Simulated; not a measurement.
SnSb: what relativity and spin–orbit coupling change

```
CELL_PARAMETERS angstrom
2.15341 1.24327 3.57375
-2.15341 1.24327 3.57375
0.00000 -2.48655 3.57375
ATOMIC_POSITIONS crystal
Sn 0.00000 0.00000 0.00000
Sb 0.50000 0.50000 0.50000
```

Atom numbers follow the list: Sn1, Sb2.

Conventional cell: a = 4.307 Å, b = 4.307 Å, c = 10.721 Å, α = 90.00°, β = 90.00°, γ = 120.00°. Sn (atom 1) is surrounded by 6 Sb at 3.06 Å. Around Sb (atom 2) lie 6 Sn at 3.06 Å.

The cell is COD entry 9013158, as deposited and not checked against the literature; nothing was relaxed. It is an old determination, and later ones may differ.

One fixed cell is solved with PBE by frozen-core PAW under different relativistic treatments. Pressure is positive in compression.

Numerical set-up: a Γ-centred 12×12×12 k mesh, Fermi–Dirac smearing of 0.05 eV, cutoff 420 eV, no spin polarisation.

| setting | P (GPa) | lowest level at Γ above −25 eV, from the valence-band top or, without a gap, the Fermi level (eV) |
| --- | --- | --- |
| scalar-relativistic | 1.75 | -21.48 |
| with spin–orbit coupling | 1.86 | -22.07 |

Of two timed runs behind this (inputs of 2 atoms), the shorter took 25 s of wall time and the longer 1.8 min, on one thread of Arm Neoverse V1 (where recorded). Some hosts were shared, so the times are rough. The program was a development build.
